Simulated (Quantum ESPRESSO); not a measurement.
A run of Quantum ESPRESSO 7.5:

pw.in

```
&CONTROL
  calculation = 'scf'
  prefix = 'pwscf'
  outdir = './tmp'
  pseudo_dir = './pseudo'
  tprnfor = .true.
  tstress = .true.
  disk_io = 'low'
/
&SYSTEM
  ibrav = 0
  nat = 4
  ntyp = 2
  ecutwfc = 92
  nbnd = 49
  input_dft = 'pbesol'
  occupations = 'smearing'
  smearing = 'fd'
  degauss = 0.00367493
/
&ELECTRONS
  conv_thr = 8d-10
  electron_maxstep = 120
  mixing_beta = 0.5
/
ATOMIC_SPECIES
Pd   106.4200 Pd.upf
Cu    63.5460 Cu.upf
CELL_PARAMETERS angstrom
   3.6900000000    0.0000000000    0.0000000000
   0.0000000000    3.6900000000    0.0000000000
   0.0000000000    0.0000000000    3.6900000000
ATOMIC_POSITIONS crystal
Pd     0.0000000000    0.0000000000    0.0000000000
Cu     0.5000000000    0.5000000000    0.0000000000
Cu     0.5000000000    0.0000000000    0.5000000000
Cu     0.0000000000    0.5000000000    0.5000000000
K_POINTS automatic
7 7 7 0 0 0
```

Contents of bands.in:

```
&CONTROL
  calculation = 'bands'
  prefix = 'pwscf'
  outdir = './tmp'
  pseudo_dir = './pseudo'
  disk_io = 'low'
  verbosity = 'high'
/
&SYSTEM
  ibrav = 0
  nat = 4
  ntyp = 2
  ecutwfc = 92
  nbnd = 49
  input_dft = 'pbesol'
  occupations = 'smearing'
  smearing = 'fd'
  degauss = 0.00367493
/
&ELECTRONS
  conv_thr = 1d-08
  electron_maxstep = 120
  mixing_beta = 0.5
  diago_full_acc = .true.
  startingwfc = 'random'
/
ATOMIC_SPECIES
Pd   106.4200 Pd.upf
Cu    63.5460 Cu.upf
CELL_PARAMETERS angstrom
   3.6900000000    0.0000000000    0.0000000000
   0.0000000000    3.6900000000    0.0000000000
   0.0000000000    0.0000000000    3.6900000000
ATOMIC_POSITIONS crystal
Pd     0.0000000000    0.0000000000    0.0000000000
Cu     0.5000000000    0.5000000000    0.0000000000
Cu     0.5000000000    0.0000000000    0.5000000000
Cu     0.0000000000    0.5000000000    0.5000000000
K_POINTS crystal
60
 0.0000000000  0.0000000000  0.0000000000 1
 0.0000000000  0.0714285714  0.0000000000 1
 0.0000000000  0.1428571429  0.0000000000 1
 0.0000000000  0.2142857143  0.0000000000 1
 0.0000000000  0.2857142857  0.0000000000 1
 0.0000000000  0.3571428571  0.0000000000 1
 0.0000000000  0.4285714286  0.0000000000 1
 0.0000000000  0.5000000000  0.0000000000 1
 0.0714285714  0.5000000000  0.0000000000 1
 0.1428571429  0.5000000000  0.0000000000 1
 0.2142857143  0.5000000000  0.0000000000 1
 0.2857142857  0.5000000000  0.0000000000 1
 0.3571428571  0.5000000000  0.0000000000 1
 0.4285714286  0.5000000000  0.0000000000 1
 0.5000000000  0.5000000000  0.0000000000 1
 0.4545454545  0.4545454545  0.0000000000 1
 0.4090909091  0.4090909091  0.0000000000 1
 0.3636363636  0.3636363636  0.0000000000 1
 0.3181818182  0.3181818182  0.0000000000 1
 0.2727272727  0.2727272727  0.0000000000 1
 0.2272727273  0.2272727273  0.0000000000 1
 0.1818181818  0.1818181818  0.0000000000 1
 0.1363636364  0.1363636364  0.0000000000 1
 0.0909090909  0.0909090909  0.0000000000 1
 0.0454545455  0.0454545455  0.0000000000 1
 0.0000000000  0.0000000000  0.0000000000 1
 0.0357142857  0.0357142857  0.0357142857 1
 0.0714285714  0.0714285714  0.0714285714 1
 0.1071428571  0.1071428571  0.1071428571 1
 0.1428571429  0.1428571429  0.1428571429 1
 0.1785714286  0.1785714286  0.1785714286 1
 0.2142857143  0.2142857143  0.2142857143 1
 0.2500000000  0.2500000000  0.2500000000 1
 0.2857142857  0.2857142857  0.2857142857 1
 0.3214285714  0.3214285714  0.3214285714 1
 0.3571428571  0.3571428571  0.3571428571 1
 0.3928571429  0.3928571429  0.3928571429 1
 0.4285714286  0.4285714286  0.4285714286 1
 0.4642857143  0.4642857143  0.4642857143 1
 0.5000000000  0.5000000000  0.5000000000 1
 0.4545454545  0.5000000000  0.4545454545 1
 0.4090909091  0.5000000000  0.4090909091 1
 0.3636363636  0.5000000000  0.3636363636 1
 0.3181818182  0.5000000000  0.3181818182 1
 0.2727272727  0.5000000000  0.2727272727 1
 0.2272727273  0.5000000000  0.2272727273 1
 0.1818181818  0.5000000000  0.1818181818 1
 0.1363636364  0.5000000000  0.1363636364 1
 0.0909090909  0.5000000000  0.0909090909 1
 0.0454545455  0.5000000000  0.0454545455 1
 0.0000000000  0.5000000000  0.0000000000 1
 0.5000000000  0.5000000000  0.0000000000 1
 0.5000000000  0.5000000000  0.0625000000 1
 0.5000000000  0.5000000000  0.1250000000 1
 0.5000000000  0.5000000000  0.1875000000 1
 0.5000000000  0.5000000000  0.2500000000 1
 0.5000000000  0.5000000000  0.3125000000 1
 0.5000000000  0.5000000000  0.3750000000 1
 0.5000000000  0.5000000000  0.4375000000 1
 0.5000000000  0.5000000000  0.5000000000 1
```

Potentials or basis: unnamed-code NC SR PBE.

Command:

```console
$ OMP_NUM_THREADS=1 mpirun -n 2 pw.x -nk 2 -in pw.in > pw.out
$ OMP_NUM_THREADS=1 mpirun -n 2 pw.x -nk 2 -in bands.in > bands.out
```

Hardware: 2 MPI ranks on Arm Neoverse V2 (shared host).

Task: How long does it take, and how much memory?

Result: It took 2.4 min on 2 MPI ranks on Arm Neoverse V2, with other jobs on the host, peak memory 0.36 GiB a rank. Counts: scf iterations 10, k pools 2, bands 49, k points 20, g dense 40483.
